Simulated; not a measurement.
Runs of the program on Sn2Pt. The structure is cubic, space group Fm-3m (No. 225). The conventional cell has a = 6.425 Å, b = 6.425 Å, c = 6.425 Å, α = 90.00°, β = 90.00°, γ = 90.00°. Pt (site symmetry m-3m) is surrounded by 8 Sn at 2.78 Å. Sn (site symmetry -43m) has 4 Pt at 2.78 Å as nearest neighbours.

```csv
task,level,cell,k mesh,atoms under strain,gap on the mesh (eV),pressure (GPa),relaxed volume (Å³/atom)
relaxation of cell and atoms,BLYP+D3(BJ),relaxed,7 × 7 × 7,-,none,0.0,22.92
relaxation of cell and atoms,RPBE+D3(BJ),relaxed,7 × 7 × 7,-,none,0.0,19.76
elastic constants,LDA,as given,5 × 5 × 5,relaxed,none,-1.5,-
relaxation of cell and atoms,BLYP+D4,relaxed,7 × 7 × 7,-,none,0.0,(b)
relaxation of cell and atoms,revPBE+D3(BJ),relaxed,7 × 7 × 7,-,none,0.0,(a)
```

Alike in all rows: potentials or basis built-in PAW; no spin polarisation; cutoff (eV) 420; smearing fermi-dirac 0.05 eV.

**Question.** Fill in the values left out.

**Answer.** (a) 22.30; (b) 23.34.

Caveats: the PAW data sets come from PBE, with cores solved anew for the run's functional, which leaves a small shift of forces and pressure; the plane-wave basis is chosen anew once the cell has moved, so the energies of steps on either side of that aren't comparable (some runs); pairwise dispersion overbinds metals, which lowers pressure and volume (some runs); the volume moved by -11 % from the deposited cell, more than functionals usually miss (some runs); elastic constants of metals need much finer meshes, so these are rough (some runs).

A k mesh can miss the band edges, and the runs leave out spin-orbit coupling on Pt, Sn.

A gap of «none» marks a metal or a gap under the smearing width.

Runs at the PBE level aren't shown here.

Wall-clock times with 3 atoms in the input: revPBE+D3(BJ) cell relaxation, 6.2 s; RPBE+D3(BJ) cell relaxation, 7.5 s; BLYP+D4 cell relaxation, 8.9 s; BLYP+D3(BJ) cell relaxation, 10 s; LDA elastic-constant run, 14 s. They ran on one thread of Intel Xeon at 2.3 GHz. Launch command: `dft run input.yaml --threads 1 --pin off --max-ram 3584MiB --backend cpu --events-out ev --progress --plain --runs-dir out`. The times give a sense of scale, and aren't a controlled comparison. The hosts were shared with other jobs. The program was a development build.
